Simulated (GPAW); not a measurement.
Here is a GPAW 26.7.0 calculation.

run.py

```python
from ase import Atoms
from ase.calculators.mixing import SumCalculator
from ase.filters import FrechetCellFilter
from ase.io import write
from ase.optimize import BFGS
from dftd3.ase import DFTD3
from gpaw import GPAW, PW, setup_paths

setup_paths.insert(0, '.')

atoms = Atoms(['Mn', 'O'],
              cell=[[0.0, 2.2239077028, 2.2239077028],
                    [2.2239077028, 0.0, 2.2239077028],
                    [2.2239077028, 2.2239077028, 0.0]],
              scaled_positions=[[0.0, 0.0, 0.0],
                                [0.5, 0.5, 0.5]],
              pbc=True)
atoms.set_initial_magnetic_moments([4.0, 0.0])

calc = GPAW(mode=PW(800),
            xc='PBEsol',
            kpts={'size': (9, 9, 9), 'gamma': True},
            occupations={'name': 'fermi-dirac', 'width': 0.05},
            nbands=21,
            convergence={'density': 1e-05, 'forces': 0.0001},
            maxiter=150,
            txt='gpaw.txt')
atoms.calc = SumCalculator([calc, DFTD3(method='pbesol', damping='d3zero')])
opt = BFGS(FrechetCellFilter(atoms), trajectory='relax.traj', logfile='-')
done = opt.run(fmax=0.02, steps=60)
calc.write('gs.gpw')
write('result.traj', atoms)
print('Converged:', done)
print('Cell:', atoms.cell.cellpar().round(4))
print('Volume:', round(atoms.get_volume(), 4))
print(atoms.get_scaled_positions().round(5))
```

Potentials or basis: PAW data sets generated in the run's folder for this functional, pw.

The run is started by

```sh
$ gpaw-setup -f PBEsol Mn O
$ OMP_NUM_THREADS=1 python run.py
```

(1) What does it give for the space group after relaxing (to 0.05 Å)?

(2) What does it give for the band gap on the k mesh?

(3) What does it give for the relaxed cell?

(4) What does it give for the site moments?

Results:

(1) Fm-3m (No. 225).

(2) none (metal or under the smearing width).

(3) a = 3.078 Å, b = 3.078 Å, c = 3.078 Å, α = 60.00°, β = 60.00°, γ = 60.00°.

(4) Mn +4.07; O +0.16 μB.

Caveat: each step starts from the last one's moments, so a moment once lost doesn't come back; the real-space grid changes only in steps as the cell moves; a cell with one magnetic atom can't hold antiferromagnetic order, which such compounds often take; semilocal functionals often make such compounds metallic where correlation or magnetic order opens a gap, which also shifts bond lengths.

The PBEsol+D3 cell relaxation behind this (2 atoms in its input) needed 5.5 min on one thread of Arm Neoverse V1. The host was shared, so the time is rough.
